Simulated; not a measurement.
Notes on ScCuO₂

```yaml
crystal:
  lattice:
    - [3.21346, 0.00000, 0.00000]
    - [-1.60673, 2.78294, 0.00000]
    - [0.00000, 0.00000, 11.36334]
  atoms:
    - { symbol: Cu, position: [0.33330, 0.66670, 0.25000] }
    - { symbol: Cu, position: [0.66660, 0.33330, 0.75000] }
    - { symbol: Sc, position: [0.00000, 0.00000, 0.00000] }
    - { symbol: Sc, position: [0.00000, 0.00000, 0.50000] }
    - { symbol: O, position: [0.33330, 0.66670, 0.08969] }
    - { symbol: O, position: [0.66660, 0.33330, 0.58969] }
    - { symbol: O, position: [0.33330, 0.66670, 0.41031] }
    - { symbol: O, position: [0.66670, 0.33340, 0.91031] }
```

Level: r2SCAN, with U_eff = 2.9 eV on Cu d (all-electron-ortho-atomic projectors), no spin polarisation; 500 eV; 9×9×3 Γ-centred mesh; fermi-dirac occupations (width 0.1 eV); the program, fixed geometry.

- Forces: The largest is on O5 (and as large on other atoms): 0.25 eV/Å, components (0.00, 0.00, -0.25). It makes 180° with the line to a nearest neighbour, Cu1 at 1.82 Å, pointing away from it.
- Band edges: Within 0.7 eV of the edges, the states project mainly on Cu d (63 %), O p (19 %) and Cu s (14 %) below the gap and on Sc d (51 %) and Cu s (16 %) above it.
- Charges: Bader charges in e: Sc +2.10, Cu +0.57, O -1.33. In the mean Sc gives up most and O takes most.
- Electronic structure: The gap is 3.03 eV, indirect (the least direct gap found is 3.07 eV).

Origin: a database entry at a rescaled volume.

Cost: the run behind this (8 atoms in its input) took 88 s of wall time on one thread (processor not recorded). The program was a development build.
